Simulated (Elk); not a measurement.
An Elk run on GdSe with settings drawn from a wide range, so not all are converged; totals and levels move with the basis, and no second program has checked them. These are results of Elk 11.2.3 with local patches, DFT, AM05, all-electron APW+lo, Dirac cores, scalar-relativistic bands, not measurements. Elk's input is in atomic units.

Command: `OMP_NUM_THREADS=1 elk` The run took 0.03 s on 1 thread of Arm Neoverse N1 (shared host), peak memory 0.04 GiB.

```
tasks
  0
  110
  115
  15

xctype
  30

rgkmax
  7

gmaxvr
  12

lmaxapw
  6

lmaxo
  5

lmaxi
  4

nrmtscf
  2.5

nempty
  4

epspot
  1e-06

epsengy
  0.0001

maxscl
  100

swidth
  0.008

stype
  3

lradstp
  4

mixtype
  1

hmaxvr
  4

reducebf
  0.5

spinpol
  .true.

tforce
  .false.

sppath
  './'

avec
  0.00000000000 5.53849076724 5.53849076724
  5.53849076724 0.00000000000 5.53849076724
  5.53849076724 5.53849076724 0.00000000000

atoms
  2
  'Gd.in'
  1
  0.000000000000 0.000000000000 0.000000000000   0.000 0.000 -0.500
  'Se.in'
  1
  0.500000000000 0.500000000000 0.500000000000   0.000 0.000 0.000

ngridk
  8 8 8
```

Muffin-tin radii in the species files: Gd 2.59, Se 2.22 bohr.

The cell is the one relaxed in the Materials Project (mp-510404), not relaxed further here; entries there can be hypothetical. The listed cell was then made from it by scaling, straining or moving an atom.

Question: What does the run give?

Answer: It refused before any iteration.
```
Error(init0): requested spin-polarised run with spin-unpolarised
 exchange-correlation functional
```
